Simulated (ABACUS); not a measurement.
# TlBiTe2 under changes of volume

One of the cells (33.502 Å³/atom); the others are scaled copies at fixed shape and fractional positions:

```
CELL_PARAMETERS angstrom
2.24814 1.29796 7.65416
-2.24814 1.29796 7.65416
0.00000 -2.59593 7.65416
ATOMIC_POSITIONS crystal
Bi 0.50000 0.50000 0.50000
Tl 0.00000 0.00000 0.00000
Te 0.25000 0.25000 0.25000
Te 0.75000 0.75000 0.75000
```

* Program: ABACUS 3.10.1
* Functional: PBEsol
* Potentials or basis: PseudoDojo NC SR 0.4.1 PBEsol standard
* Cutoff: 1129 eV
* Density cutoff: 4517 eV
* Basis: plane waves
* k mesh: 7 × 7 × 7
* Occupations: fermi-dirac, width 0.05 eV
* Spin: no spin polarisation

```tsv
volume (Å³/atom)	energy over the lowest point (meV/atom)	pressure (GPa)	gap on the mesh (eV)	largest force (eV/Å)
32.135	2.02	1.0	0.12	0.661
32.819	0.00	0.0	0.17	0.712
33.502	2.02	-0.9	0.23	0.758
34.186	7.64	-1.7	0.27	0.800
34.870	?	?	?	?
```

Q: What does the run at 34.870 Å³/atom give?

A: Energy over the lowest point 16.44 meV/atom; pressure -2.4 GPa; gap on the mesh 0.32 eV; largest force 0.840 eV/Å.

Worked out: A Birch-Murnaghan fit of order 2 (a polynomial in V^(-2/3)) to the other rows has its minimum at 32.81 Å³/atom with B0 = V·E''(V) = 45 GPa at fixed shape and positions, which overstates the stiffness. It gives 16.54 meV/atom at 34.870 Å³/atom, against the run's 16.44, and -dE/dV = -2.4 GPa, against -2.4. A straight line through the other rows of the gap, of slope 2.47 eV per unit of ln V (its deformation potential), extrapolates to 0.32 eV, against the run's 0.32.

Energies are extrapolated to zero smearing.

Caveats: spin-orbit coupling is left out, which as a rule narrows the gap of such compounds by several tenths of an eV; an odd mesh through Γ misses points on the zone boundary, where band edges often lie; the cell's inner coordinates are idealised or old, which leaves forces on the atoms.

Timing: 5 timed runs behind this (PBEsol equation of state; inputs of 4 atoms) took 5 to 7.8 min of wall time each (median 6.7 min), on 4 MPI ranks of Intel Xeon Platinum 8375C (Ice Lake). Launch command: `OMP_NUM_THREADS=1 mpirun -np 4 abacus > log`. The hosts were shared with other jobs, which can slow a run.
